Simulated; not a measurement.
# How much do the gradients of KAlH4 depend on the method?

Cell: a COD entry (perhaps calculated rather than measured) whose atoms were relaxed with PBE, the cell held.

Space group Pnma (No. 62); a = 8.8230, b = 5.8590, c = 7.3870 Å.

| site | Wyckoff | site symmetry | x | y | z |
| --- | --- | --- | --- | --- | --- |
| K | 4c | .m. | 0.3232 | 0.7500 | 0.6630 |
| Al | 4c | .m. | 0.0673 | 0.2500 | 0.6788 |
| H9 | 4c | .m. | 0.7102 | 0.2500 | 0.9615 |
| H13 | 8d | 1 | 0.5796 | 0.4757 | 0.6907 |
| H21 | 4c | .m. | 0.0952 | 0.7500 | 0.4256 |

One atom of each set is listed.

First run. Method: Kohn–Sham DFT, PBE, plane waves and PAW, scalar-relativistic, 420 eV cutoff, Γ-centred 3×5×4 k-points, Fermi–Dirac smearing 0.02 eV.

| site | V_zz (10²¹ V/m²) | η |
| --- | --- | --- |
| K | 0.51 | 0.85 |
| Al | -0.48 | 0.62 |
| H9 | 0.88 | 0.04 |
| H13 | 0.84 | 0.03 |
| H21 | 0.99 | 0.00 |

Second run. The same atoms and settings, except that the functional is r2SCAN and the cutoff is 500 eV.

Q: What does the second run give?

A: 

```
site   V_zz     η  change of V_zz
   K   0.57  0.88           +0.06
  Al  -0.46  0.61           +0.02
  H9   0.87  0.04           -0.01
 H13   0.84  0.03            0.00
 H21   0.99  0.00            0.00
```

The largest change of V_zz is on K, from 0.51 to 0.57. In per cent, |V_zz| changes by +14 on K, 0 on H (all sites that start above 0.5).

For the second run: With these PAW files V_zz is typically within 2 to 3 % of all-electron values, but misses above 10 % occur on Al.

Timing: of two timed runs behind this (inputs of 24 atoms), the shorter took 85 s of wall time and the longer 86 s, on one thread of Arm Neoverse V1. Launch command: `dft run input.yaml --threads 1 --pin off --max-ram 2560MiB --backend cpu --events-out ev --progress --plain --runs-dir out`. The hosts were shared with other jobs. The program was a development build.
